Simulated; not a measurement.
**SiC (Moissanite 3C): single point with PBE**

**What was measured.**

“Insight into the structural, elastic and electronic properties of a new orthorhombic 6O-SiC polytype”, 2020, pmc:7200658 quotes, for a bulk crystal of SiC: band gap 2.4 eV (indirect).

SiC (Moissanite 3C):

```
Si C
1.0
     0.00000    2.17900    2.17900
     2.17900    0.00000    2.17900
     2.17900    2.17900    0.00000
Si C
1 1
Direct
  0.00000 0.00000 0.00000
  0.75000 0.75000 0.75000
```

```
Program             : unnamed code
Task                : single point
Functional          : PBE
Potentials or basis : built-in PAW
Cutoff              : 420 eV (not typed: the program's choice for these potentials)
k mesh              : 10 × 10 × 10
Occupations         : gaussian, width 0.03 eV
Spin                : no spin polarisation
```

The pressure is 3.3 GPa and the band gap on the k mesh is 1.36 eV, indirect (least direct gap 4.55 eV).

Levels at points of the mesh, in eV from the valence-band top:
```tsv
k point	band 1	band 2	band 3	band 4	band 5	band 6	band 7	band 8
(0.00, 0.00, 0.00)	-15.40	0.00	0.00	0.00	6.21	7.31	7.31	7.31
(0.00, 0.00, -0.50)	-11.84	-8.53	-1.05	-1.05	5.43	7.23	7.23	10.04
(0.00, -0.50, -0.50)	-10.38	-7.80	-3.19	-3.19	1.36	4.33	14.02	14.02
```

Wall time 1.1 s on 2 threads of Intel(R) Xeon(R) Processor @ 2.70GHz, on a shared host, peak memory 0.29 GiB.

Against the measured gap of SiC, 2.4 eV (indirect; quoted in “Insight into the structural, elastic and electronic properties of a new orthorhombic 6O-SiC polytype”, 2020, pmc:7200658), the calculated 1.36 eV is off by -1.04 eV. The value is that of PBE on a finite k mesh, which can miss the band edges, without temperature or zero-point motion. Semilocal functionals fall short of measured gaps as a rule.
